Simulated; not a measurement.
**Is this YC2 stable against decomposition?**

Level of theory: DFT PBE, scalar-relativistic, plane waves, PAW. All cells share a 420 eV cutoff and Γ-centred k meshes spaced about 0.3 Å⁻¹ or finer (0.25 for metals, 2π included). No spin polarisation.

Formation energies are uncorrected and refer to the elements' standard structures at the same level.

These are static total energies at zero pressure. The reference form of C is held partly by dispersion forces, which this level lacks.

The competitors are the elements and 5 reference phases of this chemical system (from databases or known types: Y2C, Y3C4, Y4C5, Y4C7, YC2), relaxed at the same level; other known phases may be missing.

The candidate was reached from: YC2 type (I4/mmm) distorted into a subgroup, changed on relaxing.

```
CELL_PARAMETERS angstrom
-1.83844 1.83844 3.09703
1.83844 -1.83844 3.09703
1.83844 1.83844 -3.09703
ATOMIC_POSITIONS crystal
Y 0.00000 0.00000 0.00000
C 0.39504 0.39504 0.00000
C 0.60496 0.60496 0.00000
```

The lowest competing mixture at this composition:

| phase | space group | source | share of atoms | ΔE_f (eV/atom) |
| --- | --- | --- | --- | --- |
| C | - | element | 0.0833 | -0.0002 |
| Y4C7 | P2_1/c (No. 14) | Materials Project | 0.9167 | -0.300 |

The lowest database cell of C (-0.0002) lies slightly below the reference, hence the non-zero entry.

Problem. What are the hull's energy here, the candidate's formation energy and its margin?

Solution. The hull lies at -0.275 eV/atom, the weighted sum of the last column. The candidate has -0.212 eV/atom, which is 63 meV/atom above it (62 meV/atom from unrounded values). The same end was reached from a cell as deposited in COD. It is metastable at best. Phonons aren't part of this comparison. It has the CaC2 type. It holds C–C pairs (shortest 1.30 Å).
